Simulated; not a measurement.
Here is a calculation.

Contents of input.yaml:

```yaml
crystal:
  lattice:
    - [3.0872933698, 0.0, 0.0]
    - [-1.5436466849, 2.6736744872, 0.0]
    - [0.0, 0.0, 12.91561085]
  atoms:
    - { symbol: Ge, position: [0.3333333333, 0.6666666667, 0.75] }
    - { symbol: Ge, position: [0.6666666667, 0.3333333333, 0.25] }
    - { symbol: Ti, position: [0.6666666667, 0.3333333333, 0.91065908] }
    - { symbol: Ti, position: [0.3333333333, 0.6666666667, 0.08934092] }
    - { symbol: Ti, position: [0.3333333333, 0.6666666667, 0.41065908] }
    - { symbol: Ti, position: [0.6666666667, 0.3333333333, 0.58934092] }
    - { symbol: C, position: [0.0, 0.0, 0.0] }
    - { symbol: C, position: [0.0, 0.0, 0.5] }
hamiltonian:
  xc: blyp
  pseudopotentials: { kind: paw }
kpoints:
  mp_grid: { grid: [10, 10, 2] }
scf:
  occupations: { method: fermi_dirac, width: 0.05 }
output:
  forces: true
  stress: true
  eigenvalues: true
relax:
  f_tol: 0.01
  max_steps: 40
  cell: { stress_tol: 0.05 }
```

Potentials or basis: built-in PAW.

Run with:

```bash
$ dft run input.yaml --threads 4 --pin off --max-ram 11264MiB --backend cpu --events-out ev --progress --plain --runs-dir out
```

Task: What does it give for the band gap on the k mesh?

Result: None (metal or under the smearing width).

Task: What does it give for the relaxed volume?

Result: 14.02 Å³/atom.

Task: Predict the relaxed cell.

Result: a = 3.141 Å, b = 3.141 Å, c = 13.129 Å, α = 90.00°, β = 90.00°, γ = 120.00°.

Step by step:
```tsv
step	energy change (eV)	largest force (eV/Å)	volume (Å³)
1	0.0000	0.0458	106.61
2	-0.0954	0.3567	113.90
3	-0.1215	0.0504	112.23
4	-0.1226	0.0067	112.03
5	-0.1226	0.0018	112.08
6	-0.1286	0.0020	112.08
7	-0.1285	0.0000	112.15
8	-0.1286	0.0000	112.15
```

Caveat: the plane-wave basis is chosen anew once the cell has moved, so the energies of steps on either side of that aren't comparable; the PAW data sets come from PBE, with cores solved anew for the run's functional, which leaves a small shift of forces and pressure.

The BLYP cell relaxation behind this (8 atoms in its input) took 20 s on 4 threads of Arm Neoverse V2, with a peak memory of 0.49 GiB. The host was shared with other jobs. The program was a development build.
